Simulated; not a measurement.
Single run: LuH₂

Run with:

```bash
dft run input.yaml --threads 1 --pin off --max-ram 2560MiB --backend cpu --events-out ev --progress --plain --runs-dir out
```

input.yaml:

```yaml
crystal:
  lattice:
    - [0.0, 2.523072, 2.523072]
    - [2.523072, 0.0, 2.523072]
    - [2.523072, 2.523072, 0.0]
  atoms:
    - { symbol: Lu, position: [0.0, 0.0, 0.0] }
    - { symbol: H, position: [0.25, 0.25, 0.25] }
    - { symbol: H, position: [0.75, 0.75, 0.75] }
  symmetry: { tolerance: 0.0003 }
kpoints:
  mp_grid: { grid: [6, 6, 6], shift: [0, 0, 0] }
magnetization:
  spin_polarized: false
scf:
  occupations: { method: fermi_dirac, width: 0.005 }
  n_extra_bands: 32
hamiltonian:
  pseudopotentials: { kind: paw }
  xc: revpbe
basis:
  ecutwfc: 420
output:
  forces: true
  stress: true
  eigenvalues: true
```

Origin of the cell: a database entry, scaled a little.

Output (shortened):

```
SCF iter   1: F=—  HF=-14774.935940 eV  Δρ=2.70e-3  dr2=1.58e-3  defer=245
SCF iter   2: F=—  HF=-14774.934003 eV  Δρ=9.37e-4  dr2=1.80e-4  defer=397
SCF iter   3: F=—  HF=-14774.934037 eV  Δρ=7.49e-4  dr2=1.22e-4  defer=397
SCF iter   4: F=—  HF=-14774.933987 eV  Δρ=1.03e-4  dr2=1.81e-6  defer=397
SCF iter   5: F=—  HF=-14774.933996 eV  Δρ=3.50e-5  dr2=1.92e-7  defer=397
SCF iter   6: F=-14774.933997 eV  HF=-14774.933997 eV  Δρ=2.89e-6  dr2=8.01e-10
SCF 1 converged in 6 iterations: F = -14774.933997 eV  dr2 = 8.01e-10
SCF converged after 6 iterations
Free energy (F): -14774.933997 eV
Harris-Foulkes:  -14774.933997 eV  (|F-HF|=1.25e-8)
Internal energy: -14774.933578 eV  (E = F + TS)
E sigma→0 (E₀):  -14774.933787 eV
Entropy (-TS):   -0.000419 eV (-0.140 meV/atom)
Fermi energy:    13.545951 eV
--- Per-component energies (eV) ---
  E_band       = -7.354591
  E_kinetic    = 448.620491
  E_local      = -6817.205293  (includes V_loc(G=0)·N_el)
  E_nonlocal   = 576.639692
  E_hartree    = 2857.774179
  E_xc         = -238.401859
  E_vxc        = -284.041448  (∫ρ·V_xc dr)
  E_paw        = -7383.088523  (= ΣΔE_a)
  E_vpaw       = 353.087398  (= ΣTr[D̂ρ^β])
  E_aug_tail   = -0.002432  (compensation charges beyond the density's cutoff)
  E_ewald      = -4219.154908
  E_core_change = -0.114926  (= ΣΔE_core)
  E_smearing   = -0.000419  (= −TS)
  Σ components = -14774.933997   (vs F -14774.933997, Δ=0.00e0)
--- Forces (eV/Å), atoms counted from 1 ---
  atom   1  Lu    -0.000000    -0.000000     0.000000
  atom   2  H      0.000000    -0.000000    -0.000000
  atom   3  H      0.000000    -0.000000    -0.000000
  max |Σ_I F_I| component: 3.98e-19 eV/Å
--- Stress (GPa, compression-positive) ---
        0.358694      -0.000000      -0.000000
       -0.000000       0.358694       0.000000
       -0.000000      -0.000000       0.358694
  P = ⅓ Tr σ = 0.3587 GPa (3.587 kbar)
```

Caveats: forces of this functional can be a tenth off on datasets made under PBE; no moments, though an odd count or open d shells may carry them; no spin-orbit coupling, though heavy elements are present; the k mesh is coarse if the cell is a metal.

The run took 0.96 s on 1 thread of Intel(R) Xeon(R) 6975P-C (Granite Rapids), on a shared host, peak memory 0.41 GiB, from the program's own first density.
